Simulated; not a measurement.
# YbS: frozen-core PAW against all-electron methods

```yaml
crystal:
  lattice:
    - [0.00000, 2.83850, 2.83850]
    - [2.83850, 0.00000, 2.83850]
    - [2.83850, 2.83850, 0.00000]
  atoms:
    - { symbol: Yb, position: [0.50000, 0.50000, 0.50000] }
    - { symbol: S, position: [0.00000, 0.00000, 0.04982] }
```

Atom numbers follow the list: Yb1, S2.

The cell comes from COD entry 1538573, which wasn't checked; take it as a given geometry. The listed cell was then made from it by scaling, straining or moving an atom.

Semilocal functionals without a Hubbard term describe localised f shells poorly; where the shell is localised, the real material differs.

No spin–orbit coupling, which matters for the heavy atoms here.

All numbers are computed: DFT, PBE, PAW with the program's default frozen-core files, scalar-relativistic; DFT, PBE, all-electron PAW with datasets made for the crystal, scalar-relativistic; DFT, PBE, all-electron LAPW, scalar-relativistic.

For PAW: a Γ-centred 10×10×10 k mesh, Fermi–Dirac smearing of 0.08 eV, cutoff 420 eV, no spin polarisation. The crystal-made all-electron datasets (AE datasets) take a cutoff of 300 eV at this cell. LAPW targets a basis error of 0.25 meV/atom. The runs share mesh, smearing and spin set-up. Plane-wave (PAW) pressures include the program's estimate of the Pulay term.

Stress and pressure are positive in compression.

The change that made this cell: atom 2 (S) moved by (0.1414, 0.1414, 0.0000) Å.

Spin–orbit coupling is left out, which moves gradients at and beside heavy atoms by some per cent and at worst by a factor of two.

In a metal, gradients converge slowly with the k mesh: the values move by tens of per cent from one mesh to another, at times in sign, so only the comparison on one mesh counts.

```csv
quantity,PAW,AE datasets,LAPW
pressure (GPa),-1.73,-1.70,-1.70
stress xx (GPa),-1.15,-1.13,-1.13
stress zz (GPa),-2.87,-2.85,-2.85
stress xy (GPa),-0.31,-0.31,-0.31
"force on Yb1, x (eV/Å)",0.537,0.538,0.538
"force on S2, x (eV/Å)",-0.537,-0.538,-0.538
field gradient Vzz at Yb1 (10²¹ V/m²),-1.98,-2.01,–
```

PAW's pressure differs from the LAPW value by -0.02 GPa.

Run times: 3 timed runs behind this (inputs of 2 atoms) took 8.3 to 67 s of wall time each, on one thread (processor not recorded). The program was a development build.
